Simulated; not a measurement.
BaPbO3: do energies and stresses tell the same story?

These are results of DFT PBE, scalar-relativistic, plane waves, PAW, not measurements.

Settings: cutoff 420 eV, Γ-centred mesh 8×8×8 on the computed 5-atom cell, Gaussian smearing of 0.10 eV; no spin polarisation.

Relaxed cell: Pm-3m, a = 4.350 Å, b = 4.350 Å, c = 4.350 Å, α = 90.00°, β = 90.00°, γ = 90.00°, 5 atoms in the primitive cell. Whether it is the stable form of this composition wasn't checked.

Energies at zero smearing and pressures from the stress tensor, at volumes with shape and atoms relaxed:
```
V (Å³/atom) E − E(first) (meV/atom) P (GPa)
     14.484                     0.00    17.51
     14.978                   -44.92    11.80
     15.472                   -73.69     7.03
     15.966                   -89.03     3.12
     16.459                   -93.42    -0.05
     16.953                   -88.91    -2.65
     17.447                   -77.20    -4.90
     18.105                   -51.64    -7.33
```

**Question.** Check P = −dE/dV between neighbouring volumes, and get the bulk modulus from the pressures alone.

**Answer.** With 1 eV/Å³ = 160.2 GPa:
```json
{"middle V (Å³/atom)": "14.731", "−ΔE/ΔV (GPa)": "14.575", "mean P (GPa)": "14.652"}
{"middle V (Å³/atom)": "15.225", "−ΔE/ΔV (GPa)": "9.337", "mean P (GPa)": "9.412"}
{"middle V (Å³/atom)": "15.719", "−ΔE/ΔV (GPa)": "4.975", "mean P (GPa)": "5.072"}
{"middle V (Å³/atom)": "16.212", "−ΔE/ΔV (GPa)": "1.424", "mean P (GPa)": "1.535"}
{"middle V (Å³/atom)": "16.706", "−ΔE/ΔV (GPa)": "-1.462", "mean P (GPa)": "-1.347"}
{"middle V (Å³/atom)": "17.200", "−ΔE/ΔV (GPa)": "-3.799", "mean P (GPa)": "-3.773"}
{"middle V (Å³/atom)": "17.776", "−ΔE/ΔV (GPa)": "-6.221", "mean P (GPa)": "-6.115"}
```

The two differ by 0.12 GPa at most. The mean of two end pressures misses the average over a step by about ΔV² P″/12, up to 0.10 GPa here; with that taken off 0.08 GPa remains, from the smearing term (the stress is the derivative of the free energy), the finite cutoff, the mesh or the relaxation's tolerance. Around V = 16.459 Å³/atom, the two neighbours give B = −V ΔP/ΔV = 16.459 × 5.76 / 0.988 = 96.1 GPa, against B0 = 97.9 GPa from the Birch–Murnaghan fit of the energies.

Spin–orbit coupling is left out, which can shift energies with elements as heavy as these.

Symmetry holds off the tilts and polar distortions that many cubic perovskites undergo.

Cost: 9 runs of about 1.4 core-minutes in all, on AMD EPYC 7B13 (Zen 3) (shared hosts).